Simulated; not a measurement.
Ba₂MgGe₂O₇: ⁷³Ge NMR of the central transition

Cell: a computed structure from the Materials Project (it need not be an observed phase), taken as it stands.

Space group P-42_1m (No. 113); a = 8.4078, c = 5.5838 Å.

| site | Wyckoff | site symmetry | x | y | z |
| --- | --- | --- | --- | --- | --- |
| Ba | 4e | ..m | 0.3353 | 0.8353 | 0.5086 |
| Mg | 2a | -4.. | 0.5000 | 0.5000 | 0.0000 |
| Ge | 4e | ..m | 0.1410 | 0.6410 | 0.9581 |
| O11 | 2c | 2.mm | 0.5000 | 0.0000 | 0.1600 |
| O13 | 4e | ..m | 0.1385 | 0.6385 | 0.2682 |
| O17 | 8f | 1 | 0.3170 | 0.5788 | 0.8149 |

One atom of each set is listed.

The numbers come from a DFT calculation (r2SCAN, plane waves and PAW, scalar-relativistic, 500 eV cutoff, Γ-centred 3×3×4 k-points, Fermi–Dirac smearing 0.02 eV).

⁷³Ge has I = 9/2 and Q = -196.0 mb (Pyykkö 2018); at 21.1 T its Larmor frequency is ν₀ = 31.4 MHz. Only the quadrupole interaction is simulated: positions count from each site's isotropic chemical shift, and shift anisotropy, dipolar and J coupling are left out.

(1) Give C_Q, η, the quadrupolar product P_Q = |C_Q|(1 + η²/3)^½, the second-order isotropic shift and the breadth of the pattern (static powder) for each Ge site.

Results:

(1) 

```tsv
site	first shell	C_Q (MHz)	η	P_Q (MHz)	δ_QIS (ppm)	breadth (kHz)
Ge	4 O at 1.73–1.80 Å	-42.4	0.60	44.9	-2834	639
```

δ_QIS = −(ν_Q²/30ν₀²)[I(I+1) − 3/4](1 + η²/3) × 10⁶ ppm with ν_Q = 3|C_Q|/[2I(2I−1)]; it falls as 1/B₀² in ppm, and the breadth as 1/B₀ in kHz.

Run time: the run behind this (24 atoms in its input) needed 2 min of wall time on one thread of AMD EPYC 7R43 (Zen 3). Command: `dft run input.yaml --threads 1 --pin off --max-ram 2560MiB --backend cpu --events-out ev --progress --plain --runs-dir out`. The host was shared, so the time is rough. The program was a development build.
